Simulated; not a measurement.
**Two states of EuAg2**

```
Ag Eu
1.0
    -2.34747    3.69827    4.03214
     2.34747   -3.69827    4.03214
     2.34747    3.69827   -4.03214
Ag Eu
4 2
Direct
  0.89000 0.33000 0.56000
  0.27000 0.33000 0.94000
  0.11000 0.67000 0.44000
  0.73000 0.67000 0.06000
  0.29000 0.04000 0.25000
  0.71000 0.96000 0.75000
```

Level: PBE; 420 eV; 5×5×5 Γ-centred mesh; fermi-dirac occupations (width 0.0454 eV); the program, fixed geometry.

State A: Eu5 up, Eu6 down (collinear spin). State B: Eu5 up, Eu6 up (collinear spin).

Problem. Compare the two self-consistent states.

Solution. State B is lower by 3.3 meV an atom at zero smearing. So small a gap isn't resolved on this mesh where a state is a metal.

```
state  free energy (meV/atom)  largest moment in a small sphere (μB)  net moment (μB/cell)  gap on mesh (eV)  pressure (GPa)  largest force (eV/Å)
    A                     3.3                                   6.77                  0.00             metal             4.4                  0.66
    B                     0.0                                   6.78                 14.11             metal             4.4                  0.67
```

Origin: a database entry at a rescaled volume. Caveats: the k mesh is coarse if the cell is a metal; f shells without a U or exact exchange are poorly placed.

Of two timed runs behind this (inputs of 6 atoms), the shorter took 1.9 min of wall time and the longer 2.7 min, on one thread (processor not recorded). The program was a development build.
